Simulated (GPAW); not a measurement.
A run of GPAW 26.7.0 is set up as follows.

run.py

```python
from ase import Atoms
from ase.calculators.mixing import SumCalculator
from ase.filters import FrechetCellFilter
from ase.io import write
from ase.optimize import LBFGS
from ase.units import GPa
from dftd3.ase import DFTD3
from gpaw import GPAW, PW

atoms = Atoms(['Fe'],
              cell=[[-1.443, 1.443, 1.443],
                    [1.443, -1.443, 1.443],
                    [1.443, 1.443, -1.443]],
              scaled_positions=[[0.0, 0.0, 0.0]],
              pbc=True)
atoms.set_initial_magnetic_moments([3.0])

calc = GPAW(mode=PW(600),
            xc='RPBE',
            kpts={'size': (13, 13, 13), 'gamma': True},
            occupations={'name': 'fermi-dirac', 'width': 0.05},
            nbands=12,
            convergence={'density': 1e-05, 'forces': 0.0001},
            maxiter=150,
            txt='gpaw.txt')
atoms.calc = SumCalculator([calc, DFTD3(method='rpbe', damping='d3bj')])
opt = LBFGS(FrechetCellFilter(atoms, scalar_pressure=5 * GPa), trajectory='relax.traj', logfile='-')
done = opt.run(fmax=0.01, steps=60)
calc.write('gs.gpw')
write('result.traj', atoms)
print('Converged:', done)
print('Cell:', atoms.cell.cellpar().round(4))
print('Volume:', round(atoms.get_volume(), 4))
print(atoms.get_scaled_positions().round(5))
```

Potentials or basis: the program's PAW data sets (release 1.2.1) made for this functional, pw.

Command:

```sh
$ OMP_NUM_THREADS=1 python run.py
```

(1) Estimate the site moments.

(2) What does it give for the space group after relaxing (to 0.05 Å)?

(3) Estimate the dispersion energy per atom.

Answers

(1) Fe +2.04 μB.

(2) Im-3m (No. 229).

(3) -2.079 eV.

Caveat: each step starts from the last one's moments, so a moment once lost doesn't come back; the real-space grid changes only in steps as the cell moves; pairwise dispersion overbinds metals, which lowers pressure and volume.

The RPBE+D3(BJ) cell relaxation behind this took 87 s of wall time on one thread of Arm Neoverse V1. The host was shared with other jobs, which can slow a run.
